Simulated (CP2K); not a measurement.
Runs of CP2K 2026.2 on BaO2. Symmetry: I4/mmm, No. 139, tetragonal system. The conventional cell has a = 3.802 Å, b = 3.802 Å, c = 6.779 Å, α = 90.00°, β = 90.00°, γ = 90.00°. Ba (site symmetry 4/mmm) has 10 O at 2.65 to 2.79 Å as nearest neighbours. Around O (site symmetry 4mm) lie 1 O at 1.48 Å. 

| level | potentials or basis | smearing | EPS_DEFAULT | NGRIDS | points a segment of the path (NPOINTS) | bands added on the path | CUTOFF of the grids | gap on the mesh (eV) | pressure (GPa) | largest force (eV/Å) |
| --- | --- | --- | --- | --- | --- | --- | --- | --- | --- | --- |
| PBE | POTENTIAL_UZH Ba GTH-PBE-q10, O GTH-PBE-q6; TZVP-MOLOPT-PBE-GTH basis | fermi-dirac 0.05 eV | 1.0E-9 | 4 | 8 | 6 | 600 Ry | (c) | 4.9 | (d) |
| TB-mBJ | POTENTIAL_UZH Ba GTH-PBE-q10, O GTH-PBE-q6; TZVP-MOLOPT-PBE-GTH basis | fermi-dirac 0.0259 eV | 1.0E-9 | 4 | 10 | 4 | 850 Ry | (a) | - | - |
| r2SCAN | POTENTIAL_UZH Ba GTH-SCAN-q10, O GTH-SCAN-q6; TZVP-MOLOPT-SCAN-GTH basis | fermi-dirac 0.05 eV | 1.0E-9 | 4 | 8 | 4 | 850 Ry | 2.69 | 4.3 | 0.24 |
| PBEsol | POTENTIAL_UZH Ba GTH-PBE-q10, O GTH-PBE-q6; TZVP-MOLOPT-PBE-GTH basis | fermi-dirac 0.01 eV | 1.0E-10 | 4 | 6 | 4 | 600 Ry | 1.99 | 0.7 | 0.19 |
| LDA | GTH_POTENTIALS Ba GTH-PADE-q10, O GTH-PADE-q6; TZVP-MOLOPT-PBE-GTH basis | fermi-dirac 0.05 eV | 1.0E-9 | 5 | 8 | 6 | 600 Ry | 1.97 | -3.4 | (b) |

Alike in all rows: task band structure; no spin polarisation; cell as given; k mesh 10 × 10 × 10.

Question: Fill in the values left out.

Answer: (a) 2.68; (b) 0.15; (c) 2.19; (d) 0.45.

Caveats: spin-orbit coupling is left out, which moves the levels of the heavy elements; the basis of atomic orbitals isn't converged, which shifts pressures, moduli and gaps; the potentials were made for another functional, which shifts forces and pressure (some runs); this is a model potential without an energy functional, so only levels have meaning (some runs).

A k mesh can miss the band edges, and the runs leave out spin-orbit coupling on Ba.

Wall times with 3 atoms in the input: LDA band structure, 2.6 min; r2SCAN band structure, 2.7 min; PBE band structure, 3.4 min; PBEsol band structure, 4.5 min; TB-mBJ band structure, 11 min. They ran on one thread of Intel Xeon Platinum 8488C (Sapphire Rapids). Launch command: `OMP_NUM_THREADS=1 cp2k.psmp -i bao2_bands.inp -o bao2_bands.out`. Each time covers all that its run computed. The hosts were shared with other jobs.
